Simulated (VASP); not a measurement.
# Partial densities of the band edges in VASP: time against cutoff ENCUT (eV)

VASP 6.6.1. In each row only this setting changes. Both runs of a row used the same kind of processor and as many cores (2 or 4) on a shared host; rows can differ in both.

| Material | Functional | Atoms | Cutoff ENCUT (eV), loosest | Time (s) | Cutoff ENCUT (eV), tightest | Time (s) | Ratio |
|---|---|---|---|---|---|---|---|
| GaN (F-43m) | PBE | 2 | 300 | 8.9 | 700 | 23 | 2.6 |
| MgO (Fm-3m) | LDA | 2 | 300 | 8.1 | 700 | 24 | 3.0 |
| CdTe (F-43m) | PBE | 2 | 300 | 13 | 700 | ? | ? |
| ZnO (P6_3mc) | PBEsol | 4 | 300 | 16 | 700 | 37 | 2.3 |
| CdS (P6_3mc) | PBE | 4 | 300 | 16 | 700 | 45 | 2.9 |
| GaAs (F-43m) | PBE | 2 | 300 | 13 | 700 | 46 | 3.6 |
| SiC (F-43m) | r2SCAN | 2 | 300 | 38 | 700 | 108 | 2.9 |

About how long would the open run take?

It took 35 s, 2.6 times the time of the loosest run.

The tightest run takes 2.3 to 3.6 times as long as the loosest, 2.9 times in the median. These times include fixed costs, such as the start and steps that the setting doesn't touch.

Hardware for the timed runs behind this: 2 MPI ranks of AMD EPYC 9R45 (Zen 5) or Intel Xeon Platinum 8375C (Ice Lake). The machines were shared with other jobs.
